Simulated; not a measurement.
A run of the program:

The input input.yaml:

```yaml
crystal:
  lattice:
    - [3.9078545, 0.0, 0.0]
    - [-2.779496707, 2.7469482793, 0.0]
    - [-0.3632670812, -1.4560022364, 3.6082435212]
  atoms:
    - { symbol: As, position: [0.952416, 0.952416, 0.0] }
    - { symbol: Ga, position: [0.602063, 0.102063, 0.5] }
kpoints:
  mp_grid: { grid: [10, 10, 10] }
scf:
  occupations: { method: fermi_dirac, width: 0.1 }
hamiltonian:
  xc: pbesol
  dispersion: d3bj
  pseudopotentials: { kind: all_electron, lapw: { basis_error: 0.001 } }
output:
  forces: true
  stress: true
relax:
  f_tol: 0.005
  max_steps: 60
  cell: {}
```

Potentials or basis: all-electron LAPW, scalar-relativistic.

Command:

```sh
$ dft run input.yaml --threads 1 --pin off --max-ram 3072MiB --backend cpu --events-out ev --progress --plain --runs-dir out
```

Hardware: 1 thread of Intel(R) Xeon(R) Processor @ 2.70GHz, on a shared host.

**Question.** Estimate the wall time of this run.

**Answer.** Run time: 8 min on 1 thread of Intel(R) Xeon(R) Processor @ 2.70GHz, on a shared host, peak memory 0.59 GiB. Counts: scf iterations 52, plane waves 399, k points 171, bands 27, ion steps 9.
